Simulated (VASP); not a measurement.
A run of VASP 6.6.1 is set up as follows.

Contents of INCAR:

```
SYSTEM = Cu3Pd
  PREC = Accurate
  ENCUT = 600
  EDIFF = 1E-7
  ISMEAR = 1
  SIGMA = 0.1
  LREAL = .False.
  LASPH = .True.
  NELM = 80
  ALGO = Normal
  ISIF = 3
  LWAVE = .False.
  LCHARG = .False.
  GGA = PE
  IBRION = 2
  NSW = 90
  EDIFFG = -0.005
```

KPOINTS

```
Automatic mesh
0
Gamma
  10 10 10
  0 0 0
```

Contents of POSCAR:

```
Cu3Pd                                   
1.0
    3.7221705845      0.0000000000      0.0000000000
    0.0000000000      3.7221705845      0.0000000000
   -0.0000000000      0.0000000000      3.7221705845
  Cu              Pd            
     3     1
Direct
     0.0000000000000000    0.5000000000000000    0.5000000000000000
     0.5000000000000000    0.0000000000000000    0.5000000000000000
     0.5000000000000000    0.5000000000000000    0.0000000000000000
     0.0000000000000000    0.0000000000000000    0.0000000000000000
```

Potentials or basis: VASP PAW PBE potentials, release 64 (Cu, Pd).

Command:

```bash
$ cat potpaw_PBE.64/Cu/POTCAR potpaw_PBE.64/Pd/POTCAR > POTCAR
$ mpirun -np 1 vasp_std > vasp.out
```

Problem. What does it give for the band gap on the k mesh?

Solution. None (metal or under the smearing width).

Final structure:
```xyz
4
Lattice="3.7222 0.0000 0.0000 0.0000 3.7222 0.0000 0.0000 0.0000 3.7222" Properties=species:S:1:pos:R:3 pbc="T T T"
Cu    0.0000    1.8611    1.8611
Cu    1.8611    0.0000    1.8611
Cu    1.8611    1.8611    0.0000
Pd    0.0000    0.0000    0.0000
```

Caveat: the relaxation stopped at its first step, so nothing moved.

Cost: the PBE cell relaxation behind this (4 atoms in its input) took 87 s of wall time on one MPI rank of Intel Xeon Platinum 8259CL (Skylake/Cascade Lake). The host was shared with other jobs, which can slow a run.
